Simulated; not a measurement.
Pressure against volume: GdZn

```yaml
crystal:
  lattice:
    - [3.58385, 0.00000, 0.00000]
    - [0.00000, 3.58385, 0.00000]
    - [0.00000, 0.00000, 3.58385]
  atoms:
    - { symbol: Gd, position: [0.00000, 0.00000, 0.00000] }
    - { symbol: Zn, position: [0.50000, 0.50000, 0.50000] }
```

Structure from Materials Project entry mp-2497 (possibly hypothetical), not relaxed further.

Semilocal functionals without a Hubbard term describe localised f shells poorly; where the shell is localised, the real material differs.

The magnetic state is the one reached from the start moments; no search over orders was made, so it needn't be the ground state.

Spin–orbit coupling is left out, though it moves levels of the heavy atoms by tenths of an eV or more.

All numbers are computed: DFT, r2SCAN, all-electron LAPW, scalar-relativistic; DFT, r2SCAN, PAW with the program's default frozen-core files, scalar-relativistic.

For LAPW: a Γ-centred 11×11×11 k mesh, Fermi–Dirac smearing of 0.03 eV, basis error target 1 meV/atom, spin-polarised from start moments Gd1 7 μB. PAW takes a cutoff of 500 eV at this cell (files made with PBE, cores remade for this functional). The runs share mesh, smearing and spin set-up. Plane-wave (PAW) pressures include the program's estimate of the Pulay term.

The cell above is scaled evenly, with fractional coordinates and shape held.

(1) Estimate the equilibrium volume and bulk modulus that full-potential LAPW gives for this fixed shape.

Results:

(1) V0 = 23.01 Å³/atom, B0 = 60 GPa, B0′ = 3.9, from a third-order Birch–Murnaghan fit to these pressures:
```tsv
V/V(cell)	V (Å³/atom)	P, LAPW (GPa)	P, PAW (GPa)	moment, LAPW (μB)
0.9405	21.646	4.16	4.13	7.69
0.9800	22.555	1.26	1.23	7.71
1.0000	23.015	0.00	-0.02	7.73
1.0200	23.476	-1.14	-1.16	7.74
1.0600	24.396	-3.14	-3.16	7.76
```

Run times: 10 timed runs behind this (inputs of 2 atoms) took 35 to 90 s of wall time each (median 64 s), on one thread (processor not recorded). The program was a development build.
